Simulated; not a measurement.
Th2SbN2, one cell by several methods

```yaml
crystal:
  lattice:
    - [-2.02450, 2.02450, 6.78500]
    - [2.02450, -2.02450, 6.78500]
    - [2.02450, 2.02450, -6.78500]
  atoms:
    - { symbol: Th, position: [0.34400, 0.34400, 0.00000] }
    - { symbol: Th, position: [0.65600, 0.65600, 0.00000] }
    - { symbol: Sb, position: [0.00000, 0.00000, 0.00000] }
    - { symbol: N, position: [0.25000, 0.75000, 0.50000] }
    - { symbol: N, position: [0.75000, 0.25000, 0.50000] }
```

Atoms are numbered in the order listed.

Conventional cell: a = 4.049 Å, b = 4.049 Å, c = 13.570 Å, α = 90.00°, β = 90.00°, γ = 90.00°. Th (atom 1) has 4 N at 2.39 Å as nearest neighbours. Sb (atom 3) has 8 Th at 3.56 Å and 8 N at 3.95 Å and 4 Sb at 4.05 Å as nearest neighbours. N (atom 4) is surrounded by 4 Th at 2.39 Å.

The geometry is COD entry 2106251, unchecked; take it as a test cell.

Spin–orbit coupling is left out, though it moves levels of the heavy atoms by tenths of an eV or more.

Methods: DFT, PBE, PAW with the program's default frozen-core files, scalar-relativistic; DFT, PBE, all-electron PAW with datasets made for the crystal, scalar-relativistic; DFT, PBE, all-electron LAPW, scalar-relativistic.

For PAW: a Γ-centred 7×7×9 k mesh, Fermi–Dirac smearing of 0.01 eV, cutoff 420 eV, no spin polarisation; this mesh doesn't keep the crystal's whole symmetry, which leaves small spurious terms. The crystal-made all-electron datasets (AE datasets) take a cutoff of 300 eV at this cell. LAPW targets a basis error of 1 meV/atom. The runs share mesh, smearing and spin set-up. Plane-wave (PAW) pressures include the program's estimate of the Pulay term.

Stress and pressure are positive in compression.

Levels count from the Fermi level.

```tsv
quantity	PAW	AE datasets	LAPW
pressure (GPa)	-4.21	-4.18	-4.18
stress xx (GPa)	-3.73	-3.71	-3.71
stress zz (GPa)	-5.17	-5.12	-5.11
stress xy (GPa)	-0.09	-0.08	-0.08
force on Th1, z (eV/Å)	-2.780	-2.778	-2.778
highest filled level at N (eV)	-0.716	-0.718	-0.718
lowest empty level at N (eV)	0.458	0.460	0.460
highest filled level at Γ (eV)	-0.179	-0.181	-0.181
lowest empty level at Γ (eV)	0.788	0.789	0.789
highest filled level at P (eV)	-0.682	-0.681	-0.681
lowest empty level at P (eV)	1.998	2.001	2.001
```

PAW's pressure differs from the LAPW value by -0.04 GPa.

Timing: 3 timed runs behind this (inputs of 5 atoms) took 36 s to 2.7 min of wall time each, on 2 threads (processor not recorded). The program was a development build.
